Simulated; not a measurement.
Calculated ²³Na NMR of the central transition for Na3PaF8

Cell: a structure deposited in the COD, atoms as given.

Space group I4/mmm (No. 139); a = 5.4930, c = 10.9700 Å.

```csv
site,Wyckoff,site symmetry,x,y,z
Na1,4d,-4m2,0.0000,0.5000,0.2500
Na3,2b,4/mmm,0.0000,0.0000,0.5000
Pa,2a,4/mmm,0.0000,0.0000,0.0000
F,16m,..m,0.2363,0.2363,0.1126
```

One atom of each set is listed; the run and its k-mesh use a cell of 12 atoms with edges of 6.72, 6.72, 6.72 Å.

The numbers come from a DFT calculation (PBE, plane waves and PAW, scalar-relativistic, 420 eV cutoff, Γ-centred 5×5×5 k-points, Fermi–Dirac smearing 0.02 eV).

²³Na has I = 3/2 and Q = 104.0 mb (Pyykkö 2018); at 9.4 T its Larmor frequency is ν₀ = 105.9 MHz. Only the quadrupole interaction is simulated: positions count from each site's isotropic chemical shift, and J coupling is left out, as are shift anisotropy and dipolar coupling, which fast spinning averages.

Q: What does the ²³Na spectrum (fast magic-angle spinning) show for each site?

A: 

```csv
site,first shell,C_Q (MHz),η,P_Q (MHz),δ_QIS (ppm),breadth (kHz)
Na1,8 F at 2.46 Å,-0.560,0.00,0.560,-0.697,0.158
Na3,8 F at 2.39 Å,0.977,0.00,0.977,-2.13,0.483
```

δ_QIS = −(ν_Q²/30ν₀²)[I(I+1) − 3/4](1 + η²/3) × 10⁶ ppm with ν_Q = 3|C_Q|/[2I(2I−1)]; it falls as 1/B₀² in ppm, and the breadth as 1/B₀ in kHz.

An axis of threefold or higher order runs through Na1 and Na3, so V_zz lies along it and η is zero.

The largest force is 0.5 eV/Å, so the atoms aren't at the calculated equilibrium and relaxing them would move these values.

Timing: a run of the calculation behind this (12 atoms in its input) took 7.4 s of wall time on one thread of Intel Xeon 6975P-C (Granite Rapids). Launch command: `dft run input.yaml --threads 1 --pin off --max-ram 3072MiB --backend cpu --events-out ev --progress --plain --runs-dir out`. The host was shared with other jobs. The program was a development build.
